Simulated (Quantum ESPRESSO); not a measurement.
## CaNi2 under changes of volume

One of the cells (15.073 Å³/atom); the others are scaled copies at fixed shape and fractional positions:

```
CELL_PARAMETERS angstrom
0.00000 3.56266 3.56266
3.56266 0.00000 3.56266
3.56266 3.56266 0.00000
ATOMIC_POSITIONS crystal
Ni 0.12500 0.12500 0.62500
Ni 0.12500 0.62500 0.12500
Ni 0.62500 0.12500 0.12500
Ni 0.12500 0.12500 0.12500
Ca 0.75000 0.75000 0.75000
Ca 0.50000 0.50000 0.50000
```

The cell is a database's computed one.

| Quantity | Value |
| --- | --- |
| Program | Quantum ESPRESSO 7.5 |
| Functional | PBE |
| Potentials or basis | SG15 PBE 1.2 |
| Cutoff | 952 eV |
| Density cutoff | 3810 eV |
| k mesh | 5 × 5 × 5 |
| Occupations | fermi-dirac, width 0.05 eV |
| Spin | collinear spin, ferromagnetic start |
| Starting moments | [1.0, 1.0, 1.0, 1.0, 0.0, 0.0] μB |

```csv
volume (Å³/atom),energy over the lowest point (meV/atom),pressure (GPa)
14.169,42.20,10.6
14.470,?,?
14.772,12.57,5.4
15.073,4.57,3.2
15.375,0.51,1.2
15.676,0.00,-0.5
15.978,2.68,-2.2
```

Question: What does the run at 14.470 Å³/atom give?

Answer: Energy over the lowest point 24.95 meV/atom; pressure 7.9 GPa.

Worked out: A Birch-Murnaghan fit of order 3 (a polynomial in V^(-2/3)) to the other rows has its minimum at 15.57 Å³/atom with B0 = V·E''(V) = 91 GPa and B' = 4.4. It gives 24.97 meV/atom at 14.470 Å³/atom, against the run's 24.95, and -dE/dV = 7.8 GPa, against 7.9.

Energies are extrapolated to zero smearing.

Time and hardware: 7 timed runs behind this (PBE single point; inputs of 6 atoms) took 53 to 66 s of wall time each (median 58 s), on 2 MPI ranks of AMD EPYC 9R45 (Zen 5). Launch command: `OMP_NUM_THREADS=1 mpirun -n 2 pw.x -nk 2 -in pw.in > pw.out`. The hosts were shared with other jobs, which can slow a run.
